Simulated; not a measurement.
**Structures of Cu3Pt: which is lowest?**

Plane-wave DFT with scalar-relativistic PAW potentials, cutoff 420 eV, Γ-centred meshes chosen by cell and gap, Gaussian smearing with energies taken to zero width. Every cell was relaxed (cell and atoms) in a run of its own, within the symmetry of its start. Functional: PBE.

Relaxed structures (starts from databases or built by putting these elements on another compound's sites):
A. Pm-3n, 8 atoms in the computed cell, a = 4.737 Å; sites (symmetry × multiplicity) Cu -4m.2 × 6, Pt m-3. × 2; start: built
B. P6_3/mmc, 8 atoms in the computed cell, a = 5.279 Å, c = 4.295 Å; sites (symmetry × multiplicity) Cu mm2 × 6, Pt -6m2 × 2; start: built
C. Pm-3m, 4 atoms in the computed cell, a = 3.727 Å; sites (symmetry × multiplicity) Cu 4/mm.m × 3, Pt m-3m × 1; start: database
D. Fm-3m, 4 atoms in the computed cell, a = 5.929 Å; sites (symmetry × multiplicity) Cu -43m × 8 + m-3m × 4, Pt m-3m × 4; start: built

Problem. Rank them by energy. Could pressure change the order?

Solution.
| structure | group | E − E(lowest) (meV/atom) | V (Å³/atom) | gap on mesh (eV) |
| --- | --- | --- | --- | --- |
| C | Pm-3m | 0.0 | 12.94 | 0.00 |
| B | P6_3/mmc | 21.5 | 12.96 | 0.00 |
| D | Fm-3m | 56 | 13.03 | 0.00 |
| A | Pm-3n | 110 | 13.29 | 0.00 |

C is lowest, 22 meV/atom under B. The two lowest differ in volume by under 3 %, too little for a first-order estimate of what pressure does to that pair (other pairs aren't weighed here); with rigid cells even 3 % in favour of the higher one would need about 9 GPa. Other structures may lie lower than all of these, and vibrations aren't counted.

Spin-orbit coupling is left out, which matters for the bands of heavy elements.

Timing: 4 timed runs behind this (PBE cell relaxation; inputs of 4 to 8 atoms) needed 45 s to 5.6 min of wall time each, on one thread of Arm Neoverse V1 or Arm Neoverse V2. Launch command: `dft run input.yaml --threads 1 --pin off --max-ram 2560MiB --backend cpu --events-out ev --progress --plain --runs-dir out`. The hosts were shared, and the program was a development build.
